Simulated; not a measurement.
Runs of the program on CaO. Symmetry: Fm-3m, No. 225, cubic system. The conventional cell has a = 4.807 Å, b = 4.807 Å, c = 4.807 Å, α = 90.00°, β = 90.00°, γ = 90.00°. Ca (site symmetry m-3m) is surrounded by 6 O at 2.40 Å. Around O (site symmetry m-3m) lie 6 Ca at 2.40 Å. The cell is a database's computed one.

```tsv
task	level	cell	k mesh	cutoff (eV)	smearing	basis error allowed	gap on the mesh (eV)	pressure (GPa)	relaxed volume (Å³/atom)
single point	PBE	as given	10 × 10 × 10	246	fermi-dirac 0.05 eV	0.001 eV/atom	3.65	1.6	-
single point	PBE	as given	10 × 10 × 10	246	gaussian 0.029 eV	0.001 eV/atom	3.65	1.6	-
elastic constants	PBE	as given	7 × 7 × 7	261	fermi-dirac 0.05 eV	0.001 eV/atom	3.75	1.6	-
relaxation of cell and atoms	PBEsol	relaxed	10 × 10 × 10	-	fermi-dirac 0.05 eV	0.001 eV/atom	3.54	0.0	13.55
single point	PBE	atoms moved at random, drawn with an rms of 0.05 Å	10 × 10 × 10	253	fermi-dirac 0.05 eV	0.001 eV/atom	3.66	1.7	-
band structure	r2SCAN	as given	10 × 10 × 10	246	fermi-dirac 0.05 eV	0.001 eV/atom	4.20	-0.9	-
band structure	RPBE	as given	10 × 10 × 10	246	fermi-dirac 0.05 eV	0.001 eV/atom	3.76	(a)	-
relaxation of cell and atoms	RPBE+D4	relaxed	10 × 10 × 10	-	fermi-dirac 0.05 eV	0.001 eV/atom	3.76	0.0	(c)
single point	PBE	as given	10 × 10 × 10	246	gaussian 0.012 eV	0.001 eV/atom	3.65	1.6	-
band structure	LDA	as given	10 × 10 × 10	245	fermi-dirac 0.05 eV	0.001 eV/atom	3.48	(b)	-
single point	PBE	as given	7 × 7 × 7	208	fermi-dirac 0.02 eV	0.004 eV/atom	3.75	1.6	-
```

Alike in all rows: potentials or basis all-electron LAPW, scalar-relativistic; no spin polarisation.

Estimate the missing entries.

(a) 5.4; (b) -7.0; (c) 14.06.

Caveats: an odd mesh through Γ misses points on the zone boundary, where band edges often lie (some runs).

The runs don't all hold the same shells in valence.

Wall times with 2 atoms in the input: PBE single point (5 runs), 2.3 s to 1.8 min each; LDA band structure, 6.8 s; RPBE band structure, 7.7 s; r2SCAN band structure, 8.7 s; PBEsol cell relaxation, 14 s; RPBE+D4 cell relaxation, 15 s; PBE elastic-constant run, 25 s. They ran on one thread of various AMD EPYC and Arm Neoverse processors. Launch command: `dft run input.yaml --threads 1 --pin off --max-ram 3072MiB --backend cpu --events-out ev --progress --plain --runs-dir out`. Each time covers all that its run computed. The hosts were shared, and the program was a development build.
